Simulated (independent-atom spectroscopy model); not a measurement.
**Characterising YGe3 on paper**

Aim: from the formula and density of YGe3, work out its thin-foil X-ray spectrum, its electron mean free paths, its core-loss edges and its X-ray refractive index.

Program: independent-atom spectroscopy model, version 2. Model: independent atoms, textbook formulas over atomic cross sections; no chemical shifts or fine structure; level and line energies, yields and scattering factors come from tables. All values are calculated, but those marked as tabulated.

## 1. What is given

```
formula          : YGe3
density          : 6.168 g/cm³ (from a DFT-relaxed cell)
molar mass       : 306.80 g/mol
atoms per volume : 48.4 per nm³
```

| element | atoms (%) | mass (%) |
| --- | --- | --- |
| Y | 25.0 | 29.0 |
| Ge | 75.0 | 71.0 |

## 2. EDX spectrum in the electron microscope

Model: thin-foil X-ray emission: photons = atoms x relativistic binary-encounter-Bethe cross section (averaged denominator) with Coster-Kronig feeding x tabulated yield and branching; no absorption or detector response; main K, L (from Ca) and M (from Gd) lines over 0.5 percent, close pairs merged.

Given to the script:

```json
{
  "elements": ["Y", "Ge"],
  "counts": [1, 3],
  "density": 6.168,
  "beam_energy": 300.0,
  "range_end": 20
}
```

Units: density in g/cm³, beam_energy in keV, range_end in keV.

Result record (digits trimmed):

```text
{
  "status": "converged",
  "line_element": ["Ge", "Ge", "Ge", "Ge", "Ge", "Y", "Y", "Y", "Y", "Y", "Ge", "Ge", "Y", "Y"],
  "line_name": ["Ll", "Ln", "La1+2", "Lb1", "Lb3+4", "Ll", "Ln", "La1+2", "Lb1", "Lb3+4", "Ka1+2", "Kb1+3", "Ka1+2", "Kb1+3"],
  "line_energy [keV]": [1.0367, 1.0678, 1.188, 1.2191, 1.291, 1.6864, 1.7619, 1.9224, 1.9959, 2.0678, 9.8758, 10.98, 14.933, 16.734],
  "line_intensity [% of strongest]": [4.8991, 1.8666, 100.0, 42.299, 5.4995, 1.3602, 0.50428, 34.634, 14.779, 2.202, 89.826, 12.865, 21.069, 3.3946]
}
```

Spectrum (EDX), without widths or background.

```
   Ge Lℓ 1.037      4.90 ##
   Ge Lη 1.068      1.87 #
Ge Lα1+2 1.188       100 ################################
  Ge Lβ1 1.219      42.3 ##############
Ge Lβ3+4 1.291      5.50 ##
    Y Lℓ 1.686      1.36 
    Y Lη 1.762     0.504 
 Y Lα1+2 1.922      34.6 ###########
   Y Lβ1 1.996      14.8 #####
 Y Lβ3+4 2.068      2.20 #
Ge Kα1+2 9.876      89.8 #############################
Ge Kβ1+3 10.98      12.9 ####
 Y Kα1+2 14.93      21.1 #######
 Y Kβ1+3 16.73      3.39 #
```
(% of the strongest)

## 3. How far electrons travel

Model: electron mean free paths: inelastic by TPP-2M with the stated gap parameter, elastic and transport from Dirac partial-wave cross sections of free atoms, attenuation length as the inelastic path times 1 - 0.738 albedo.

Given to the script:

```json
{
  "elements": ["Y", "Ge"],
  "counts": [1, 3],
  "density": 6.168,
  "electron_energy": [431.0, 700.0, 1000.0, 1200.0, 1400.0, 5000.0, 6140.0, 10000.0],
  "valence_electrons": 15,
  "tpp_gap_parameter": 0.0
}
```

Units: density in g/cm³, electron_energy in eV, tpp_gap_parameter in eV.

Result record (digits trimmed):

```text
{
  "status": "converged",
  "inelastic [nm]": [1.1886, 1.6766, 2.1877, 2.515, 2.8341, 7.9199, 9.3986, 14.177],
  "elastic [nm]": [0.62794, 0.81269, 0.9914, 1.1008, 1.2028, 2.6333, 3.0303, 4.2299],
  "transport [nm]": [2.198, 3.571, 5.446, 6.8854, 8.3954, 51.723, 71.257, 152.49],
  "albedo": [0.35096, 0.31949, 0.28658, 0.26754, 0.25238, 0.13279, 0.11653, 0.08506],
  "attenuation_length [nm]": [0.88071, 1.2813, 1.725, 2.0184, 2.3062, 7.1438, 8.5903, 13.287],
  "plasmon_energy [eV]": 15.819
}
```

| energy (eV) | inelastic (nm) | elastic (nm) | transport (nm) | 3 × attenuation length (nm) |
| --- | --- | --- | --- | --- |
| 431.0 | 1.19 | 0.628 | 2.20 | 2.64 |
| 700.0 | 1.68 | 0.813 | 3.57 | 3.84 |
| 1000 | 2.19 | 0.991 | 5.45 | 5.18 |
| 1200 | 2.52 | 1.10 | 6.89 | 6.06 |
| 1400 | 2.83 | 1.20 | 8.40 | 6.92 |
| 5000 | 7.92 | 2.63 | 51.7 | 21.4 |
| 6140 | 9.40 | 3.03 | 71.3 | 25.8 |
| 10000 | 14.2 | 4.23 | 152 | 39.9 |

## 4. Energy-loss signals

Model: core-loss signal of a thin specimen = atoms x partial cross section (first Born, Dirac-Hartree-Slater continuum), each subshell from its own tabulated edge; single scattering, no white lines; K, p, d and f edges from 35 to 3200 eV, the lower partner alone where a pair is split widely.

Given to the script:

```json
{
  "elements": ["Y", "Ge"],
  "counts": [1, 3],
  "density": 6.168,
  "beam_energy": 80,
  "collection_angle": 20,
  "window": 100
}
```

Units: density in g/cm³, beam_energy in keV, collection_angle in mrad, window in eV.

Result record (digits trimmed):

```text
{
  "status": "converged",
  "edge_element": ["Ge", "Y", "Y", "Ge", "Y"],
  "edge_name": ["M23", "M45", "M23", "L23", "L3"],
  "edge_energy [eV]": [120.8, 155.8, 298.8, 1217.0, 2080.0],
  "edge_cross_section [b]": [20342.0, 76707.0, 7458.2, 880.98, 121.34],
  "edge_signal [% of strongest]": [79.558, 100.0, 9.7229, 3.4455, 0.15819]
}
```

Spectrum (EELS); heights are relative areas.

```
Ge M23 120.8      79.6 ###############################
 Y M45 155.8       100 ################################
 Y M23 298.8      9.72 ######################
 Ge L23 1217      3.45 #################
   Y L3 2080     0.158 ###
```
(bars on a logarithmic scale, % of the strongest)

## 5. δ and β against photon energy

Model: refractive index n = 1 - delta + i beta from Henke atomic scattering factors, independent atoms (rough under about 100 eV); 1/e length of the intensity, critical angle sqrt(2 delta) where beta is under 0.3 delta.

Given to the script:

```json
{
  "elements": ["Y", "Ge"],
  "counts": [1, 3],
  "density": 6.168,
  "photon_energy": [65.0, 214.0, 676.8, 2293.2, 4510.8, 5414.7, 9800.0]
}
```

Units: density in g/cm³, photon_energy in eV.

Result record (digits trimmed):

```text
{
  "status": "converged",
  "delta": [0.023877, 0.0076762, 0.0018453, 0.00019754, 5.5244e-05, 3.8156e-05, 1.1203e-05],
  "beta": [0.037316, 0.010945, 0.00058045, 5.7954e-05, 5.338e-06, 2.7349e-06, 2.9439e-07],
  "attenuation_length [um]": [0.040677, 0.042123, 0.25115, 0.74239, 4.0976, 6.6624, 34.199],
  "critical_angle [deg]": ["-", "-", "-", 1.1388, 0.60226, 0.50052, 0.2712],
  "electron_density [1/A^3]": 1.6352
}
```

As a table, with the wavelength and the ratio β/δ:

| energy (eV) | λ (nm) | δ | β | β/δ | 1/e length (μm) |
| --- | --- | --- | --- | --- | --- |
| 65.000 | 19.07 | 0.0239 | 0.0373 | 1.6 | 0.0407 |
| 214.00 | 5.794 | 0.00768 | 0.0109 | 1.4 | 0.0421 |
| 676.80 | 1.832 | 0.00185 | 5.80e-04 | 0.31 | 0.251 |
| 2293.2 | 0.5407 | 1.98e-04 | 5.80e-05 | 0.29 | 0.742 |
| 4510.8 | 0.2749 | 5.52e-05 | 5.34e-06 | 0.097 | 4.10 |
| 5414.7 | 0.2290 | 3.82e-05 | 2.73e-06 | 0.072 | 6.66 |
| 9800.0 | 0.1265 | 1.12e-05 | 2.94e-07 | 0.026 | 34.2 |

## 6. Results

| quantity | value |
| --- | --- |
| strongest thin-foil line | Ge Lα1+2, 1.188 keV |
| inelastic path at 1000 eV | 2.19 nm |
| attenuation length there | 1.73 nm |
| free-electron plasmon energy | 15.8 eV |
| strongest loss edge | Y M45, 155.8 eV |
| δ, β at 9800.0 eV | 1.12e-05, 2.94e-07 |
| 1/e length at 9800.0 eV | 34.2 μm |
| critical angle there | 0.271° |

In words: The strongest feature of the thin-foil spectrum is Ge Lα1+2 at 1.188 keV. With 75 % of the atoms, Ge carries 77 % of the listed signal. Ge Kα1+2 follows closely at 90 %. At 1000 eV, 95 % of a signal at normal exit comes from the top 5.2 nm (three attenuation lengths). Above that the inelastic path grows about as energy to the power 0.81. In the loss spectrum the strongest is Y M45 at 155.8 eV; Y gives 57 % of the summed signal with 25 % of the atoms. From 65.00 to 9800.0 eV the 1/e length grows by a factor of 840. Bonding is absent from the model, so shifts and fine structure near edges are missing.
